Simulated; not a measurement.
Crystal: FePt3 (Isoferroplatinum).

```
CELL_PARAMETERS angstrom
3.86400 0.00000 0.00000
0.00000 3.86400 0.00000
0.00000 0.00000 3.86400
ATOMIC_POSITIONS crystal
Pt 0.50000 0.50000 0.00000
Pt 0.50000 0.00000 0.50000
Pt 0.00000 0.50000 0.50000
Fe 0.00000 0.00000 0.00000
```

Program: an electronic-structure code. Alike in all runs: potentials or basis built-in PAW; cell as given. Hardware: 2 threads of Arm Neoverse V2 (shared host).

Task: Order these runs on this cell by their wall time, lowest first.
A. task band structure; level r2SCAN; spin non-collinear, ferromagnetic start, SOC; k mesh 5 × 5 × 5; cutoff (eV) 500; smearing fermi-dirac 0.05 eV; points for each segment of the path 14
B. task single point; level PBE; spin collinear, ferromagnetic start; k mesh 7 × 7 × 7; cutoff (eV) 420; smearing gaussian 0.012 eV
C. task band structure; level r2SCAN; spin collinear, ferromagnetic start; k mesh 7 × 7 × 7; cutoff (eV) 500; smearing fermi-dirac 0.05 eV; points for each segment of the path 14

Result: B (4.3 s), C (25 s), A (130 s).

Caveats: the magnetic or orbital state may not be the lowest (some runs).
